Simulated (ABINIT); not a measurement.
A run of ABINIT 10.8.3 (patched build) is set up as follows.

Contents of run.abi:

```
# Datasets: one volume each
ndtset 7
getwfk -1
scalecart1 3*0.9795861087
scalecart2 3*0.9864848297
scalecart3 3*0.9932883884
scalecart4 3*1.0000000000
scalecart5 3*1.0066227096
scalecart6 3*1.0131594038
scalecart7 3*1.0196128224

# Pseudopotentials
pp_dirpath "./"
pseudos "Te.GGA_PBE-JTH.xml, Sn.GGA_PBE-JTH.xml"

# Structure
acell 3.9047 3.9047 3.9047 Angstrom
rprim
     1.0000000000     0.0000000000     0.0000000000
     0.0000000000     1.0000000000     0.0000000000
     0.0000000000     0.0000000000     1.0000000000
ntypat 2
znucl 52 50
natom 2
typat 1 2
xred
     0.5000000000     0.5000000000     0.5000000000
     0.0000000000     0.0000000000     0.0000000000

# Plane-wave basis
ecut 26.0
pawecutdg 48.0
pawxcdev 0

# k points
kptopt 1
ngkpt 7 7 7
nshiftk 1
shiftk 0.0 0.0 0.0

# Exchange and correlation
ixc -120135

# Bands and occupations
nband 14
occopt 3
tsmear 0.00183747

# SCF cycle
nstep 100
tolvrs 1.0e-9

# Output
iomode 3
prtwf 1
prtden 0
prteig 0
prtebands 0
enunit 2
```

Potentials or basis: JTH PAW PBE v2.0.

Run with:

```bash
$ abinit run.abi > log 2>&1
```

Estimate the equilibrium volume.

27.05 Å³/atom (rough: see the caveat).

Predict the bulk modulus.

55 GPa (rough).

Energy against volume, from the lowest point:
```
volume (Å³/atom)  energy (meV/atom)
          27.981               0.00
          28.576               7.77
          29.172              18.38
          29.767              31.36
          30.362              46.39
          30.958              62.98
          31.553              80.87
```

Caveat: pressures at fixed basis lie under the slope of the energies; the minimum lies near or beyond the end of the volumes run; the PAW data sets were made with another functional, which shifts forces and pressure a little. The run has no spin-orbit coupling, so splittings on Te are missing.

The AM05 equation of state behind this (2 atoms in its input) took 2.4 min (wall time) on one thread of Arm Neoverse V2. The host was shared with other jobs, which can slow a run.
